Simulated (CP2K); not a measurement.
MnBr2:

```xyz
3
Lattice="3.8200 0.0000 0.0000 -1.9100 3.3082 0.0000 0.0000 0.0000 6.1900" Properties=species:S:1:pos:R:3 pbc="T T T"
Br    1.9100    1.1027    4.6425
Br    0.0000    2.2055    1.5475
Mn    0.0000    0.0000    0.0000
```

Base run:

| Item | Value |
| --- | --- |
| Program | CP2K 2026.2 |
| Functional | SCAN |
| Potentials or basis | POTENTIAL_UZH Br GTH-SCAN-q7, Mn GTH-SCAN-q15; TZVP-MOLOPT-SCAN-GTH, TZVP-MOLOPT-SR-GTH basis |
| Density cutoff | 10204 eV |
| k mesh | 8 × 8 × 5 |
| Occupations | fermi-dirac, width 0.1 eV |
| Spin | collinear spin, ferromagnetic start |
| Starting moments | [0.0, 0.0, 4.0] μB |

Its results: pressure 0.4 GPa; site moments Br +0.08; Mn +4.85 μB; largest force 0.190 eV/Å.

Question: The run is repeated on the same cell with these changes: functional from SCAN to TASK. What comes out?

Answer: Pressure 7.3 GPa; site moments Br +0.02; Mn +4.97 μB; largest force 0.018 eV/Å.

Caveats: the cell's inner coordinates are idealised or old, which leaves forces on the atoms; the basis of atomic orbitals isn't converged, which shifts pressures, moduli and gaps; the potentials were made for another functional, which shifts forces and pressure (some runs).

Wall-clock times with 3 atoms in the input: SCAN band structure, 1.9 min; TASK band structure, 2.9 min. They ran on one thread of Arm Neoverse V2. Launch command: `OMP_NUM_THREADS=1 cp2k.psmp -i mnbr2_bands.inp -o mnbr2_bands.out`. This isn't a like-for-like benchmark. The hosts were shared with other jobs, which can slow a run.
